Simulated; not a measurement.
Here is a calculation.

File input.yaml:

```yaml
crystal:
  lattice:
    - [4.258, 0.0, 0.0]
    - [0.0, 4.258, 0.0]
    - [0.0, 0.0, 4.258]
  atoms:
    - { symbol: Au, position: [0.0, 0.0, 0.0] }
    - { symbol: Cs, position: [0.5, 0.5, 0.5] }
kpoints:
  mp_grid: { grid: [6, 6, 6] }
  band_path:
    path:
      - [0.0, 0.0, 0.0]
      - [0.0, 0.5, 0.0]
      - [0.5, 0.5, 0.0]
      - [0.0, 0.0, 0.0]
      - [0.5, 0.5, 0.5]
      - [0.0, 0.5, 0.0]
    npoints: 12
scf:
  occupations: { method: fermi_dirac, width: 0.05 }
hamiltonian:
  xc: pbesol
  pseudopotentials:
    kind: all_electron
    lapw: { basis_error: 0.001 }
    dirac_shells: { Au: ["4p", "4d"], Cs: ["3p", "3d"] }
output:
  forces: true
  stress: true
  eigenvalues: true
```

Potentials or basis: all-electron LAPW, inner shells corrected to Dirac's equation.

Run with:

```console
$ dft run input.yaml --threads 1 --pin off --max-ram 3072MiB --backend cpu --events-out ev --progress --plain --runs-dir out
```

(1) Predict the band gap along the path.

(2) Predict the band gap on the k mesh.

(3) Predict the pressure.

Results:

(1) 0.89 eV, indirect (least direct gap 1.53 eV).

(2) 0.89 eV, indirect (least direct gap 1.53 eV).

(3) -0.8 GPa.

Caveat: spin-orbit coupling is left out, which moves the levels of the heavy elements.

The PBEsol band structure behind this (2 atoms in its input) took 20 s of wall time on one thread of Arm Neoverse N1, with a peak memory of 0.28 GiB. The host was shared, and the program was a development build.
